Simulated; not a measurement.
# CuBiSeO (P4/nmm)

The calculation used an electronic-structure code, DFT LDA, scalar-relativistic, plane waves, PAW.

Cutoff 420 eV; k points 10×10×4 on the computed 8-atom cell (Γ-centred); Gaussian smearing, width 0.01 eV; no spin polarisation.

The structure is relaxed at this level of theory with its symmetry kept. Whether it is the stable form of this composition wasn't checked.

The structure is tetragonal, space group P4/nmm (No. 129). Conventional cell: a = 3.858 Å, b = 3.858 Å, c = 8.816 Å, α = 90.00°, β = 90.00°, γ = 90.00°. Cu (site symmetry -4m2) is surrounded by 4 Se at 2.45 Å and 4 Cu at 2.73 Å. Bi (site symmetry 4mm) has 4 O at 2.30 Å as nearest neighbours. Around Se (site symmetry 4mm) lie 4 Cu at 2.45 Å. O (site symmetry -4m2) is surrounded by 4 Bi at 2.30 Å.

- Volume per atom: 16.40 Å³
- Formation energy from the elements' standard states (uncorrected): -0.777 eV/atom
- Kohn–Sham band gap: 0.26 eV, indirect from (0.173, 0.174, 0.000) to Z
- Löwdin character of the top 1 eV of the valence band: Cu 3d 45 %, Se 4p 40 %
- Löwdin character of the lowest 1 eV of the conduction band: Bi 6p 55 %, Se 4p 8 %, O 2s 8 %, unprojected 8 %
- Electron masses at the edge by Cartesian direction of the standard setting (m_e; degenerate bands sorted by energy; no spin-orbit coupling): x: 0.11; y: 0.11; z: 0.28
- Hole masses at the edge by Cartesian direction of the standard setting (m_e; degenerate bands sorted by energy; no spin-orbit coupling): x: 0.34; y: 0.34; z: 0.98
- Bulk modulus: 93 GPa
- Its pressure derivative: 5.1
- Bader charges (e): Cu (2 in the cell) 0.26, Bi (2 in the cell) 1.63, Se (2 in the cell) -0.73, O (2 in the cell) -1.16

Spin-orbit coupling is left out, which matters for the bands of heavy elements.

A ferromagnetic start lost its moments in a first run, so spin was left out; other magnetic orders weren't tried.

Cost: 8 runs of about 19 core-minutes in all, on AMD EPYC 7R32 (Zen 2) (shared hosts).